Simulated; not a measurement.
Crystal: WO3.

```
W O
1.0
     7.29800    0.00000    0.00000
    -3.64900    6.32025    0.00000
     0.00000    0.00000    3.89900
W O
3 9
Cartesian
  -1.8245 3.1601 0.0000
  1.8245 3.1601 0.0000
  3.6490 0.0000 0.0000
  2.3208 1.3399 0.0000
  -1.3282 4.9804 0.0000
  3.6490 3.6405 0.0000
  1.3282 4.9804 0.0000
  4.9772 1.3399 0.0000
  0.0000 2.6798 0.0000
  -1.8245 3.1601 1.9495
  1.8245 3.1601 1.9495
  3.6490 0.0000 1.9495
```

* Program: an electronic-structure code
* Task: relaxation of cell and atoms
* Functional: PBEsol
* Potentials or basis: built-in PAW
* Cutoff: 420 eV (not typed: the program's choice for these potentials)
* k mesh: 3 × 3 × 5
* Occupations: fermi-dirac, width 0.05 eV
* Spin: no spin polarisation
* Hubbard terms: W d U = 8 eV

At the start: volume 14.99 Å³/atom.

**Question.** Where does the relaxation end?

**Answer.** It ends after 6 steps; space group P6/mmm (No. 191, to 0.05 Å).

Step by step:
```tsv
step	energy change (eV)	largest force (eV/Å)	volume (Å³)
1	0.0000	0.0657	179.84
2	-0.2662	0.0627	179.85
3	-0.2671	0.0034	179.88
4	-0.2717	0.0035	179.88
5	-0.2716	0.0004	179.91
6	-0.2715	0.0004	179.91
```

Final structure:
```
W O
1.0
     7.39231    0.00000    0.00000
    -3.69615    6.40192    0.00000
     0.00000    0.00000    3.80165
W O
3 9
Direct
  0.00000 0.50000 0.00000
  0.50000 0.50000 0.00000
  0.50000 0.00000 0.00000
  0.42843 0.21422 0.00000
  0.21422 0.78578 0.00000
  0.78578 0.57157 0.00000
  0.57157 0.78578 0.00000
  0.78578 0.21422 0.00000
  0.21422 0.42843 0.00000
  0.00000 0.50000 0.50000
  0.50000 0.50000 0.50000
  0.50000 0.00000 0.50000
```

Caveat: the plane-wave basis is chosen anew once the cell has moved, so the energies of steps on either side of that aren't comparable; the pressure holds a Pulay correction of +0.6 GPa for the finite cutoff; the PAW data sets come from PBE, with cores solved anew for the run's functional, which leaves a small shift of forces and pressure.

Run time: a run of the PBEsol+U cell relaxation behind this (12 atoms in its input) took 15 s (wall time) on 4 threads of Arm Neoverse V2, with a peak memory of 0.62 GiB. The command was `dft run input.yaml --threads 4 --pin off --max-ram 11264MiB --backend cpu --events-out ev --progress --plain --runs-dir out`. The host was shared, so the time is rough. The program was a development build.
